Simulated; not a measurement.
Crystal: VO2.

```
V O
1.0
     5.43648    0.00000    0.00000
     0.00000    4.50496    0.00000
    -2.03680    0.00000    5.03763
V O
4 8
Direct
  0.24917 0.00422 0.24518
  0.75083 0.50422 0.25482
  0.75083 0.99578 0.75482
  0.24917 0.49578 0.74518
  0.40081 0.29863 0.10095
  0.59919 0.79863 0.39905
  0.59919 0.70137 0.89905
  0.40081 0.20137 0.60095
  0.10015 0.79831 0.90094
  0.89985 0.29831 0.59906
  0.89985 0.20169 0.09906
  0.10015 0.70169 0.40094
```

The cell is a database's computed one.

* Program: an electronic-structure code
* Task: relaxation of cell and atoms
* Functional: BLYP
* Dispersion: D3(BJ)
* Potentials or basis: built-in PAW
* Cutoff: 420 eV (not typed: the program's choice for these potentials)
* k mesh: 5 × 6 × 5
* Occupations: fermi-dirac, width 0.05 eV
* Spin: collinear spin, ferromagnetic start
* Starting moments: [2.0, 2.0, 2.0, 2.0, 0.0, 0.0, 0.0, 0.0, 0.0, 0.0, 0.0, 0.0] μB

At the start: volume 10.28 Å³/atom.

Question: How do energy, volume and symmetry change on relaxing?

Answer: It ends after 10 steps and the volume is 9.84 Å³/atom (-4.3 %); space group P4_2/mnm (No. 136, to 0.05 Å); moment 3.99 μB per cell.

The path:
```csv
step,energy change (eV),largest force (eV/Å),volume (Å³)
1,0.0000,0.2636,123.38
2,-0.4439,0.4939,120.13
3,-0.5652,0.1616,116.86
4,-0.5760,0.0790,118.04
5,-0.5764,0.0316,118.20
6,-0.5769,0.0298,118.23
7,-0.5795,0.0067,118.20
8,-0.5664,0.0069,118.20
9,-0.5674,0.0027,118.11
10,-0.5671,0.0027,118.11
```

Final structure:
```xyz
12
Lattice="5.3684 0.0000 -0.1931 0.0000 4.5585 0.0000 -2.1902 0.0000 4.9050" Properties=species:S:1:pos:R:3 pbc="T T T"
V     0.7940   -0.0005    1.1795
V     3.4792    2.2788    1.0799
V     2.3841    4.5590    3.5324
V    -0.3011    2.2797    3.6320
O     1.9252    1.3638    0.4156
O     2.3481    3.6431    1.8438
O     1.2529    3.1947    4.2963
O     0.8301    0.9155    2.8681
O    -1.4318    3.6436    4.3937
O     3.5148    1.3643    2.7707
O     4.6099    0.9150    0.3182
O    -0.3366    3.1942    1.9412
```

Caveat: the plane-wave basis is chosen anew once the cell has moved, so the energies of steps on either side of that aren't comparable; the pressure holds a Pulay correction of +1.0 GPa for the finite cutoff; pairwise dispersion overbinds metals, which lowers pressure and volume; the PAW data sets come from PBE, with cores solved anew for the run's functional, which leaves a small shift of forces and pressure.

Timing: the BLYP+D3(BJ) cell relaxation behind this (12 atoms in its input) took 5.9 min (wall time) on 2 threads of Arm Neoverse V1, with a peak memory of 0.88 GiB. Command: `dft run input.yaml --threads 2 --pin off --max-ram 5120MiB --backend cpu --events-out ev --progress --plain --runs-dir out`. The host was shared, so the time is rough. The program was a development build.
